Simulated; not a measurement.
What does the program print for the nuclei with this input?

The cell is a Materials Project structure (computed, not necessarily an observed phase), atoms as given.

```yaml
crystal:
  lattice:
    - [4.98869, 0.0, 0.0]
    - [0.0, 6.880097, 0.0]
    - [-0.568579, 0.0, 5.927779]
  atoms:
    - { symbol: H, position: [0.480948, 0.524742, 0.98849] }
    - { symbol: H, position: [0.480948, 0.475258, 0.48849] }
    - { symbol: As, position: [0.506549, 0.794244, 0.742477] }
    - { symbol: As, position: [0.506549, 0.205756, 0.242477] }
    - { symbol: Pb, position: [0.996804, 0.19836, 0.755386] }
    - { symbol: Pb, position: [0.996804, 0.80164, 0.255386] }
    - { symbol: O, position: [0.247661, 0.930781, 0.612337] }
    - { symbol: O, position: [0.750049, 0.932351, 0.893762] }
    - { symbol: O, position: [0.750049, 0.067649, 0.393762] }
    - { symbol: O, position: [0.247661, 0.069219, 0.112337] }
    - { symbol: O, position: [0.360888, 0.648572, 0.943119] }
    - { symbol: O, position: [0.641101, 0.645282, 0.55243] }
    - { symbol: O, position: [0.641101, 0.354718, 0.05243] }
    - { symbol: O, position: [0.360888, 0.351428, 0.443119] }
kpoints:
  mp_grid: { grid: [5, 4, 4] }
scf:
  occupations: { method: fermi_dirac, width: 0.02 }
hamiltonian:
  xc: pbe
  pseudopotentials: { kind: paw }
output:
  forces: true
  stress: true
  populations: true
  efg:
    quadrupole_moments_barn: { H: 0.00285783, As: 0.311, O: -0.02558 }
    contact_densities: true
```

```sh
dft run input.yaml --threads 1 --pin off --max-ram 2560MiB --backend cpu --events-out ev --progress --plain --runs-dir out
```

Of the output, the block on the nuclei alone is shown; the set-up, the SCF iterations, energies, forces and stress are cut. One atom of each set with nearly equal values is shown.

```
--- PAW observables at the nuclei: V_zz in 10²¹ V/m², potentials from the cell's mean, atoms counted from 1 ---
  atom   1  H  V_zz =    +1.489513   η = 0.2505   by run symmetry: allowed   C_q = +0.1029 MHz
            electrostatic potential = -39.223036 V   contact ρ = 2.438848 e/Å³
  atom   3  As V_zz =    +5.408378   η = 0.3378   by run symmetry: allowed   C_q = +40.6707 MHz
            electrostatic potential = -4510.809103 V   contact ρ = 235460.070606 e/Å³
  atom   5  Pb V_zz =   -15.249032   η = 0.5501   by run symmetry: allowed
            electrostatic potential = -17474.825783 V   contact ρ = 16532778.288661 e/Å³
  atom   7  O  V_zz =   +13.678963   η = 0.4677   by run symmetry: allowed   C_q = -8.4607 MHz
            electrostatic potential = -621.785935 V   contact ρ = 2158.958378 e/Å³
  atom   8  O  V_zz =   +13.446524   η = 0.5052   by run symmetry: allowed   C_q = -8.3170 MHz
            electrostatic potential = -621.751153 V   contact ρ = 2158.999759 e/Å³
  atom  11  O  V_zz =   +12.113896   η = 0.9038   by run symmetry: allowed   C_q = -7.4927 MHz
            electrostatic potential = -621.361193 V   contact ρ = 2157.593193 e/Å³
  atom  12  O  V_zz =   +13.710649   η = 0.2731   by run symmetry: allowed   C_q = -8.4803 MHz
            electrostatic potential = -622.024983 V   contact ρ = 2159.144492 e/Å³
```

The run took 24 s of wall time (24 s of CPU time) and 0.78 GiB at its peak, on 1 thread of AMD EPYC 9R45 (Zen 5) (x86_64; 90 cores open to the job, memory cap 2.5 GiB, no GPU), a shared host with a load of 0.5 a core.

The largest force is 0.4 eV/Å, so the atoms aren't at the calculated equilibrium and relaxing them would move these values. Spin–orbit coupling is left out, which by the program's warning shifts gradients at and beside heavy atoms such as Pb by some per cent, and by up to a factor of two.
